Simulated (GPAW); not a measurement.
Crystal: NdN.

```
Nd N
1.0
     0.00000    2.56600    2.56600
     2.56600    0.00000    2.56600
     2.56600    2.56600    0.00000
Nd N
1 1
Cartesian
  2.5660 2.5660 2.5660
  0.0000 0.0000 0.0000
```

```yaml
Program: GPAW 26.7.0
Task: relaxation of cell and atoms
Functional: PBE
Potentials_or_basis: GPAW PAW data sets (gpaw-data 1.2.1)
Cutoff: 800 eV
Basis: pw
k_mesh: 8 × 8 × 8
Occupations: fermi-dirac, width 0.05 eV
Spin: collinear spin, ferromagnetic start
Starting_moments: "[3.0, 0.0] μB"
```

At the start: pressure -6.1 GPa; volume 16.90 Å³/atom.

Question: How do energy, volume and symmetry change on relaxing?

Answer: Over 4 steps the energy falls by 16.8 meV/atom and the volume is 16.04 Å³/atom (-5.1 %); space group Fm-3m (No. 225, to 0.05 Å); moment 2.99 μB per cell.

Step by step:
| step | energy change (eV) | largest force (eV/Å) | pressure (GPa) | volume (Å³) |
| --- | --- | --- | --- | --- |
| 1 | 0.0000 | 0.0000 | -6.13 | 33.79 |
| 2 | -0.0154 | 0.0000 | -4.63 | 33.33 |
| 3 | -0.0334 | 0.0000 | 0.32 | 32.00 |
| 4 | -0.0336 | 0.0000 | -0.01 | 32.08 |

Final structure:
```
Nd N
1.0
     0.00000    2.52196    2.52196
     2.52196    0.00000    2.52196
     2.52196    2.52196    0.00000
Nd N
1 1
Cartesian
  2.5220 2.5220 2.5220
  0.0000 0.0000 0.0000
```

Caveat: one-centre terms of the f shell are cut off; the magnetic or orbital state may not be the lowest; each step starts from the last one's moments, so a moment once lost doesn't come back; the real-space grid changes only in steps as the cell moves; without U or exact exchange the f levels are misplaced, which can close gaps and shift moments and volumes.

Timing: the PBE cell relaxation behind this (2 atoms in its input) took 3 min on one thread of Arm Neoverse V2. The host was shared with other jobs, which can slow a run.
